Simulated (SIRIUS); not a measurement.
# In2Au (Fm-3m) in SIRIUS: equation of state, part 3 of 4

SIRIUS 7.12.0. The steps go on from the part before.

**5. Equation of state, PBEsol, 23.36 Å³/atom (volume scaled by 1.02)**

Contents of sirius.json:

```json
{
  "control": {
    "processing_unit": "cpu",
    "std_evp_solver_name": "lapack",
    "gen_evp_solver_name": "lapack",
    "verbosity": 2,
    "print_forces": false,
    "ortho_rf": true,
    "use_second_variation": true,
    "rmt_max": 3.0,
    "num_bands_to_print": 24,
    "save_wf": true
  },
  "parameters": {
    "electronic_structure_method": "full_potential_lapwlo",
    "xc_functionals": ["XC_GGA_X_PBE_SOL", "XC_GGA_C_PBE_SOL"],
    "core_relativity": "dirac",
    "valence_relativity": "iora",
    "num_fv_states": 48,
    "smearing": "fermi_dirac",
    "smearing_width": 0.0018374661,
    "pw_cutoff": 20,
    "gk_cutoff": 3.52,
    "lmax_apw": 11,
    "lmax_rho": 8,
    "lmax_pot": 8,
    "num_mag_dims": 0,
    "auto_rmt": 0,
    "ngridk": [7, 7, 7],
    "shiftk": [0, 0, 0],
    "num_dft_iter": 80,
    "energy_tol": 1e-07,
    "density_tol": 1e-05,
    "use_symmetry": true
  },
  "settings": {"tol_ne": 1e-10},
  "iterative_solver": {"type": "exact"},
  "mixer": {"type": "anderson", "beta": 0.5, "max_history": 8},
  "unit_cell": {
    "lattice_vectors": [[0.0, 6.1841862449, 6.1841862449], [6.1841862449, 0.0, 6.1841862449], [6.1841862449, 6.1841862449, 0.0]],
    "atom_types": ["Au", "In"],
    "atom_files": {"Au": "Au.json", "In": "In.json"},
    "atoms": {"Au": [[0.0, 0.0, 0.0]], "In": [[0.75, 0.75, 0.75], [0.25, 0.25, 0.25]]}
  }
}
```

Contents of Au.json:

```json
{
  "name": "gold",
  "symbol": "Au",
  "number": 79,
  "mass": 196.966569,
  "rmin": 1e-06,
  "rmt": 2.61,
  "nrmt": 800,
  "rinf": 13.44,
  "core": "1s2s2p3s3p3d4s4p4d",
  "valence": [
    {"basis": [{"enu": 0.03, "dme": 0, "n": 0, "auto": 0}, {"enu": 0.03, "dme": 1, "n": 0, "auto": 0}]},
    {"l": 0, "n": 1, "basis": [{"enu": 0.13, "dme": 0, "n": 0, "auto": 0}]},
    {"l": 1, "n": 2, "basis": [{"enu": 0.13, "dme": 0, "n": 0, "auto": 0}]},
    {"l": 2, "n": 3, "basis": [{"enu": 0.13, "dme": 0, "n": 0, "auto": 0}]},
    {"l": 3, "n": 4, "basis": [{"enu": 0.13, "dme": 0, "n": 0, "auto": 0}]},
    {"l": 4, "n": 5, "basis": [{"enu": 0.13, "dme": 0, "n": 0, "auto": 0}]}
  ],
  "lo": [
    {"l": 0, "basis": [{"enu": 0.13, "dme": 0, "n": 0, "auto": 0}, {"enu": 0.13, "dme": 1, "n": 0, "auto": 0}]},
    {
      "l": 0,
      "basis": [{"enu": -3.6244, "dme": 0, "n": 5, "auto": 1}, {"enu": -3.6244, "dme": 1, "n": 5, "auto": 1}]
    },
    {
      "l": 0,
      "basis": [{"enu": -3.6244, "dme": 1, "n": 5, "auto": 1}, {"enu": 0.13, "dme": 0, "n": 0, "auto": 0}]
    },
    {"l": 0, "basis": [{"enu": 0.13, "dme": 0, "n": 0, "auto": 0}, {"enu": 2.4788, "dme": 0, "n": 0, "auto": 0}]},
    {"l": 1, "basis": [{"enu": 0.13, "dme": 0, "n": 0, "auto": 0}, {"enu": 0.13, "dme": 1, "n": 0, "auto": 0}]},
    {
      "l": 1,
      "basis": [{"enu": -1.8479, "dme": 0, "n": 5, "auto": 1}, {"enu": -1.8479, "dme": 1, "n": 5, "auto": 1}]
    },
    {
      "l": 1,
      "basis": [{"enu": -1.8479, "dme": 1, "n": 5, "auto": 1}, {"enu": 0.13, "dme": 0, "n": 0, "auto": 0}]
    },
    {"l": 1, "basis": [{"enu": 0.13, "dme": 0, "n": 0, "auto": 0}, {"enu": 2.8311, "dme": 0, "n": 0, "auto": 0}]},
    {"l": 2, "basis": [{"enu": 0.13, "dme": 0, "n": 0, "auto": 0}, {"enu": 0.13, "dme": 1, "n": 0, "auto": 0}]},
    {"l": 2, "basis": [{"enu": 0.13, "dme": 1, "n": 0, "auto": 0}, {"enu": 0.13, "dme": 2, "n": 0, "auto": 0}]},
    {"l": 2, "basis": [{"enu": 0.13, "dme": 0, "n": 0, "auto": 0}, {"enu": 2.42, "dme": 0, "n": 0, "auto": 0}]},
    {"l": 3, "basis": [{"enu": 0.13, "dme": 0, "n": 0, "auto": 0}, {"enu": 0.13, "dme": 1, "n": 0, "auto": 0}]},
    {
      "l": 3,
      "basis": [{"enu": -2.6591, "dme": 0, "n": 4, "auto": 1}, {"enu": -2.6591, "dme": 1, "n": 4, "auto": 1}]
    },
    {
      "l": 3,
      "basis": [{"enu": -2.6591, "dme": 1, "n": 4, "auto": 1}, {"enu": 0.13, "dme": 0, "n": 0, "auto": 0}]
    },
    {"l": 3, "basis": [{"enu": 0.13, "dme": 0, "n": 0, "auto": 0}, {"enu": 3.5357, "dme": 0, "n": 0, "auto": 0}]},
    {"l": 4, "basis": [{"enu": 0.13, "dme": 0, "n": 0, "auto": 0}, {"enu": 0.13, "dme": 1, "n": 0, "auto": 0}]},
    {"l": 4, "basis": [{"enu": 0.13, "dme": 0, "n": 0, "auto": 0}, {"enu": 2.9485, "dme": 0, "n": 0, "auto": 0}]}
  ],
  "free_atom": [... radial grid and density of the free atom, the start of the SCF ...]
}
```

Contents of In.json:

```json
{
  "name": "indium",
  "symbol": "In",
  "number": 49,
  "mass": 114.818,
  "rmin": 1e-06,
  "rmt": 2.51,
  "nrmt": 800,
  "rinf": 19.56,
  "core": "1s2s2p3s3p3d",
  "valence": [
    {"basis": [{"enu": 0.03, "dme": 0, "n": 0, "auto": 0}, {"enu": 0.03, "dme": 1, "n": 0, "auto": 0}]},
    {"l": 0, "n": 1, "basis": [{"enu": 0.0742, "dme": 0, "n": 0, "auto": 0}]},
    {"l": 1, "n": 2, "basis": [{"enu": 0.13, "dme": 0, "n": 0, "auto": 0}]},
    {"l": 2, "n": 3, "basis": [{"enu": 0.13, "dme": 0, "n": 0, "auto": 0}]},
    {"l": 3, "n": 4, "basis": [{"enu": 0.13, "dme": 0, "n": 0, "auto": 0}]}
  ],
  "lo": [
    {
      "l": 0,
      "basis": [{"enu": 0.0742, "dme": 0, "n": 0, "auto": 0}, {"enu": 0.0742, "dme": 1, "n": 0, "auto": 0}]
    },
    {
      "l": 0,
      "basis": [{"enu": -4.1473, "dme": 0, "n": 4, "auto": 1}, {"enu": -4.1473, "dme": 1, "n": 4, "auto": 1}]
    },
    {
      "l": 0,
      "basis": [{"enu": -4.1473, "dme": 1, "n": 4, "auto": 1}, {"enu": 0.0742, "dme": 0, "n": 0, "auto": 0}]
    },
    {
      "l": 0,
      "basis": [{"enu": 0.0742, "dme": 0, "n": 0, "auto": 0}, {"enu": 2.6138, "dme": 0, "n": 0, "auto": 0}]
    },
    {"l": 1, "basis": [{"enu": 0.13, "dme": 0, "n": 0, "auto": 0}, {"enu": 0.13, "dme": 1, "n": 0, "auto": 0}]},
    {
      "l": 1,
      "basis": [{"enu": -2.6347, "dme": 0, "n": 4, "auto": 1}, {"enu": -2.6347, "dme": 1, "n": 4, "auto": 1}]
    },
    {
      "l": 1,
      "basis": [{"enu": -2.6347, "dme": 1, "n": 4, "auto": 1}, {"enu": 0.13, "dme": 0, "n": 0, "auto": 0}]
    },
    {"l": 1, "basis": [{"enu": 0.13, "dme": 0, "n": 0, "auto": 0}, {"enu": 3.0506, "dme": 0, "n": 0, "auto": 0}]},
    {"l": 2, "basis": [{"enu": 0.13, "dme": 0, "n": 0, "auto": 0}, {"enu": 0.13, "dme": 1, "n": 0, "auto": 0}]},
    {
      "l": 2,
      "basis": [{"enu": -0.4603, "dme": 0, "n": 4, "auto": 1}, {"enu": -0.4603, "dme": 1, "n": 4, "auto": 1}]
    },
    {
      "l": 2,
      "basis": [{"enu": -0.4603, "dme": 1, "n": 4, "auto": 1}, {"enu": 0.13, "dme": 0, "n": 0, "auto": 0}]
    },
    {"l": 2, "basis": [{"enu": 0.13, "dme": 0, "n": 0, "auto": 0}, {"enu": 3.4315, "dme": 0, "n": 0, "auto": 0}]},
    {"l": 3, "basis": [{"enu": 0.13, "dme": 0, "n": 0, "auto": 0}, {"enu": 0.13, "dme": 1, "n": 0, "auto": 0}]},
    {"l": 3, "basis": [{"enu": 0.13, "dme": 0, "n": 0, "auto": 0}, {"enu": 2.8919, "dme": 0, "n": 0, "auto": 0}]}
  ],
  "free_atom": [... radial grid and density of the free atom, the start of the SCF ...]
}
```

Contents of sirius_start.json:

```json
{
  "control": {
    "processing_unit": "cpu",
    "std_evp_solver_name": "lapack",
    "gen_evp_solver_name": "lapack",
    "verbosity": 1,
    "print_forces": false,
    "ortho_rf": true,
    "use_second_variation": true,
    "rmt_max": 3.0,
    "num_bands_to_print": 24,
    "save_wf": false
  },
  "parameters": {
    "electronic_structure_method": "full_potential_lapwlo",
    "xc_functionals": ["XC_LDA_X", "XC_LDA_C_PW"],
    "core_relativity": "dirac",
    "valence_relativity": "iora",
    "num_fv_states": 48,
    "smearing": "fermi_dirac",
    "smearing_width": 0.0055123983,
    "pw_cutoff": 20,
    "gk_cutoff": 2.82,
    "lmax_apw": 11,
    "lmax_rho": 8,
    "lmax_pot": 8,
    "num_mag_dims": 0,
    "auto_rmt": 0,
    "ngridk": [3, 3, 3],
    "shiftk": [0, 0, 0],
    "num_dft_iter": 30,
    "energy_tol": 0.01,
    "density_tol": 0.05,
    "use_symmetry": true
  },
  "settings": {"tol_ne": 1e-10},
  "iterative_solver": {"type": "exact"},
  "mixer": {"type": "anderson", "beta": 0.5, "max_history": 8},
  "unit_cell": {
    "lattice_vectors": [[0.0, 6.1841862449, 6.1841862449], [6.1841862449, 0.0, 6.1841862449], [6.1841862449, 6.1841862449, 0.0]],
    "atom_types": ["Au", "In"],
    "atom_files": {"Au": "Au.json", "In": "In.json"},
    "atoms": {"Au": [[0.0, 0.0, 0.0]], "In": [[0.75, 0.75, 0.75], [0.25, 0.25, 0.25]]}
  }
}
```

Command:

```
$ OMP_NUM_THREADS=1 sirius.scf --input=sirius_start.json --output=start.json
$ OMP_NUM_THREADS=1 sirius.scf --input=sirius.json --output=output.json --task=1
```

It took 74 s on 1 thread of AMD EPYC 9R45 (Zen 5), shared host; peak memory 0.64 GiB.

The run converged. Its results:

| Quantity | Value |
| --- | --- |
| Free energy | -838216.3434 eV |
| Band gap on the k mesh | none (metal or under the smearing width) |
| All electrons inside the program's atomic spheres | Au 77.88; In 47.17 (radii Au 2.61, In 2.51 bohr) |

**6. Equation of state, PBEsol, 23.82 Å³/atom (volume scaled by 1.04)**

sirius.json, as its differences from that of step 5:

```diff
@@ -39,3 +39,3 @@
   "unit_cell": {
-    "lattice_vectors": [[0.0, 6.1841862449, 6.1841862449], [6.1841862449, 0.0, 6.1841862449], [6.1841862449, 6.1841862449, 0.0]],
+    "lattice_vectors": [[0.0, 6.2243444236, 6.2243444236], [6.2243444236, 0.0, 6.2243444236], [6.2243444236, 6.2243444236, 0.0]],
     "atom_types": ["Au", "In"],
```

Contents of Au.json:

```json
{
  "name": "gold",
  "symbol": "Au",
  "number": 79,
  "mass": 196.966569,
  "rmin": 1e-06,
  "rmt": 2.61,
  "nrmt": 800,
  "rinf": 13.44,
  "core": "1s2s2p3s3p3d4s4p4d",
  "valence": [
    {"basis": [{"enu": 0.02, "dme": 0, "n": 0, "auto": 0}, {"enu": 0.02, "dme": 1, "n": 0, "auto": 0}]},
    {"l": 0, "n": 1, "basis": [{"enu": 0.12, "dme": 0, "n": 0, "auto": 0}]},
    {"l": 1, "n": 2, "basis": [{"enu": 0.12, "dme": 0, "n": 0, "auto": 0}]},
    {"l": 2, "n": 3, "basis": [{"enu": 0.12, "dme": 0, "n": 0, "auto": 0}]},
    {"l": 3, "n": 4, "basis": [{"enu": 0.12, "dme": 0, "n": 0, "auto": 0}]},
    {"l": 4, "n": 5, "basis": [{"enu": 0.12, "dme": 0, "n": 0, "auto": 0}]}
  ],
  "lo": [
    {"l": 0, "basis": [{"enu": 0.12, "dme": 0, "n": 0, "auto": 0}, {"enu": 0.12, "dme": 1, "n": 0, "auto": 0}]},
    {
      "l": 0,
      "basis": [{"enu": -3.6344, "dme": 0, "n": 5, "auto": 1}, {"enu": -3.6344, "dme": 1, "n": 5, "auto": 1}]
    },
    {
      "l": 0,
      "basis": [{"enu": -3.6344, "dme": 1, "n": 5, "auto": 1}, {"enu": 0.12, "dme": 0, "n": 0, "auto": 0}]
    },
    {"l": 0, "basis": [{"enu": 0.12, "dme": 0, "n": 0, "auto": 0}, {"enu": 2.4688, "dme": 0, "n": 0, "auto": 0}]},
    {"l": 1, "basis": [{"enu": 0.12, "dme": 0, "n": 0, "auto": 0}, {"enu": 0.12, "dme": 1, "n": 0, "auto": 0}]},
    {
      "l": 1,
      "basis": [{"enu": -1.8579, "dme": 0, "n": 5, "auto": 1}, {"enu": -1.8579, "dme": 1, "n": 5, "auto": 1}]
    },
    {
      "l": 1,
      "basis": [{"enu": -1.8579, "dme": 1, "n": 5, "auto": 1}, {"enu": 0.12, "dme": 0, "n": 0, "auto": 0}]
    },
    {"l": 1, "basis": [{"enu": 0.12, "dme": 0, "n": 0, "auto": 0}, {"enu": 2.8211, "dme": 0, "n": 0, "auto": 0}]},
    {"l": 2, "basis": [{"enu": 0.12, "dme": 0, "n": 0, "auto": 0}, {"enu": 0.12, "dme": 1, "n": 0, "auto": 0}]},
    {"l": 2, "basis": [{"enu": 0.12, "dme": 1, "n": 0, "auto": 0}, {"enu": 0.12, "dme": 2, "n": 0, "auto": 0}]},
    {"l": 2, "basis": [{"enu": 0.12, "dme": 0, "n": 0, "auto": 0}, {"enu": 2.41, "dme": 0, "n": 0, "auto": 0}]},
    {"l": 3, "basis": [{"enu": 0.12, "dme": 0, "n": 0, "auto": 0}, {"enu": 0.12, "dme": 1, "n": 0, "auto": 0}]},
    {
      "l": 3,
      "basis": [{"enu": -2.6691, "dme": 0, "n": 4, "auto": 1}, {"enu": -2.6691, "dme": 1, "n": 4, "auto": 1}]
    },
    {
      "l": 3,
      "basis": [{"enu": -2.6691, "dme": 1, "n": 4, "auto": 1}, {"enu": 0.12, "dme": 0, "n": 0, "auto": 0}]
    },
    {"l": 3, "basis": [{"enu": 0.12, "dme": 0, "n": 0, "auto": 0}, {"enu": 3.5257, "dme": 0, "n": 0, "auto": 0}]},
    {"l": 4, "basis": [{"enu": 0.12, "dme": 0, "n": 0, "auto": 0}, {"enu": 0.12, "dme": 1, "n": 0, "auto": 0}]},
    {"l": 4, "basis": [{"enu": 0.12, "dme": 0, "n": 0, "auto": 0}, {"enu": 2.9385, "dme": 0, "n": 0, "auto": 0}]}
  ],
  "free_atom": [... radial grid and density of the free atom, the start of the SCF ...]
}
```

Contents of In.json:

```json
{
  "name": "indium",
  "symbol": "In",
  "number": 49,
  "mass": 114.818,
  "rmin": 1e-06,
  "rmt": 2.51,
  "nrmt": 800,
  "rinf": 19.56,
  "core": "1s2s2p3s3p3d",
  "valence": [
    {"basis": [{"enu": 0.02, "dme": 0, "n": 0, "auto": 0}, {"enu": 0.02, "dme": 1, "n": 0, "auto": 0}]},
    {"l": 0, "n": 1, "basis": [{"enu": 0.0641, "dme": 0, "n": 0, "auto": 0}]},
    {"l": 1, "n": 2, "basis": [{"enu": 0.12, "dme": 0, "n": 0, "auto": 0}]},
    {"l": 2, "n": 3, "basis": [{"enu": 0.12, "dme": 0, "n": 0, "auto": 0}]},
    {"l": 3, "n": 4, "basis": [{"enu": 0.12, "dme": 0, "n": 0, "auto": 0}]}
  ],
  "lo": [
    {
      "l": 0,
      "basis": [{"enu": 0.0641, "dme": 0, "n": 0, "auto": 0}, {"enu": 0.0641, "dme": 1, "n": 0, "auto": 0}]
    },
    {
      "l": 0,
      "basis": [{"enu": -4.1573, "dme": 0, "n": 4, "auto": 1}, {"enu": -4.1573, "dme": 1, "n": 4, "auto": 1}]
    },
    {
      "l": 0,
      "basis": [{"enu": -4.1573, "dme": 1, "n": 4, "auto": 1}, {"enu": 0.0641, "dme": 0, "n": 0, "auto": 0}]
    },
    {
      "l": 0,
      "basis": [{"enu": 0.0641, "dme": 0, "n": 0, "auto": 0}, {"enu": 2.6038, "dme": 0, "n": 0, "auto": 0}]
    },
    {"l": 1, "basis": [{"enu": 0.12, "dme": 0, "n": 0, "auto": 0}, {"enu": 0.12, "dme": 1, "n": 0, "auto": 0}]},
    {
      "l": 1,
      "basis": [{"enu": -2.6447, "dme": 0, "n": 4, "auto": 1}, {"enu": -2.6447, "dme": 1, "n": 4, "auto": 1}]
    },
    {
      "l": 1,
      "basis": [{"enu": -2.6447, "dme": 1, "n": 4, "auto": 1}, {"enu": 0.12, "dme": 0, "n": 0, "auto": 0}]
    },
    {"l": 1, "basis": [{"enu": 0.12, "dme": 0, "n": 0, "auto": 0}, {"enu": 3.0406, "dme": 0, "n": 0, "auto": 0}]},
    {"l": 2, "basis": [{"enu": 0.12, "dme": 0, "n": 0, "auto": 0}, {"enu": 0.12, "dme": 1, "n": 0, "auto": 0}]},
    {
      "l": 2,
      "basis": [{"enu": -0.4703, "dme": 0, "n": 4, "auto": 1}, {"enu": -0.4703, "dme": 1, "n": 4, "auto": 1}]
    },
    {
      "l": 2,
      "basis": [{"enu": -0.4703, "dme": 1, "n": 4, "auto": 1}, {"enu": 0.12, "dme": 0, "n": 0, "auto": 0}]
    },
    {"l": 2, "basis": [{"enu": 0.12, "dme": 0, "n": 0, "auto": 0}, {"enu": 3.4215, "dme": 0, "n": 0, "auto": 0}]},
    {"l": 3, "basis": [{"enu": 0.12, "dme": 0, "n": 0, "auto": 0}, {"enu": 0.12, "dme": 1, "n": 0, "auto": 0}]},
    {"l": 3, "basis": [{"enu": 0.12, "dme": 0, "n": 0, "auto": 0}, {"enu": 2.8819, "dme": 0, "n": 0, "auto": 0}]}
  ],
  "free_atom": [... radial grid and density of the free atom, the start of the SCF ...]
}
```

sirius_start.json, as its differences from that of step 5:

```diff
@@ -39,3 +39,3 @@
   "unit_cell": {
-    "lattice_vectors": [[0.0, 6.1841862449, 6.1841862449], [6.1841862449, 0.0, 6.1841862449], [6.1841862449, 6.1841862449, 0.0]],
+    "lattice_vectors": [[0.0, 6.2243444236, 6.2243444236], [6.2243444236, 0.0, 6.2243444236], [6.2243444236, 6.2243444236, 0.0]],
     "atom_types": ["Au", "In"],
```

Potentials or basis: all-electron FP-LAPW, apw+lo standard.

Command:

```
$ OMP_NUM_THREADS=1 sirius.scf --input=sirius_start.json --output=start.json
$ OMP_NUM_THREADS=1 sirius.scf --input=sirius.json --output=output.json --task=1
```

Run time: 75 s. Hardware: 1 thread of AMD EPYC 9R45 (Zen 5), shared host; peak memory 0.65 GiB.

It converged, with:

- Free energy: -838216.3398 eV
- Band gap on the k mesh: none (metal or under the smearing width)
- All electrons inside the program's atomic spheres: Au 77.86; In 47.16 (radii Au 2.61, In 2.51 bohr)

(Part 3 of 4 ends here.)
